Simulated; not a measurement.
# LiCNO: energy along a strain

LiCNO, R3m, a = 3.288 Å, c = 14.286 Å (as given, not relaxed at this level: -6.1 GPa, forces to 0.95 eV/Å). The structure is a Materials Project entry; whether it is the stable form wasn't checked. The program: LDA, PAW, 420 eV, Γ-centred 9×9×9 mesh on 4 atoms, Gaussian smearing 0.05 eV; no spin polarisation. Cell vectors (Å): 1.644 0.949 4.762; -1.644 0.949 4.762; 0.000 -1.898 4.762. The cell is strained by x per cent times the pattern (0 0 0 0 0 1) in the order xx yy zz yz xz xy (engineering shears), with fractional coordinates held. y is the free energy over the start, V0 = 11.146 Å³/atom. Symmetry makes y even in x.

```
x (%) y (meV/atom)
-6.00             ?
-3.00          0.50
 0.00          0.00
 1.50          0.14
 4.50          1.06
 5.25          1.44
```

**Question.** Fit y = c2 x² + c4 x⁴ to the other rows, get the stiffness along the pattern, and predict the missing energy.

**Answer.** Least squares on the rows shown. y = 0.05600 x² − 0.0001453 x⁴. The clamped-ion stiffness p·C·p = 2 × 0.5600 eV × 160.2 / 11.146 Å³ = 16.1 GPa, which is C66 in these axes (second derivative at the start, which stands under stress). With a term in x⁶ added, the coefficient of x² becomes 0.06177, 10 % more, which shows how far this figure hangs on the form. At x = -6.00 the fit asked for gives 1.83 meV/atom. The run gave 1.89 meV/atom, so the fit is 0.06 meV/atom too low, a small miss on the scale of the series.

Cost: 6 of the runs behind this (LDA single point; inputs of 4 atoms) needed 5.1 to 21 s of wall time each (median 21 s), on one thread (processor not recorded). The program was a development build.
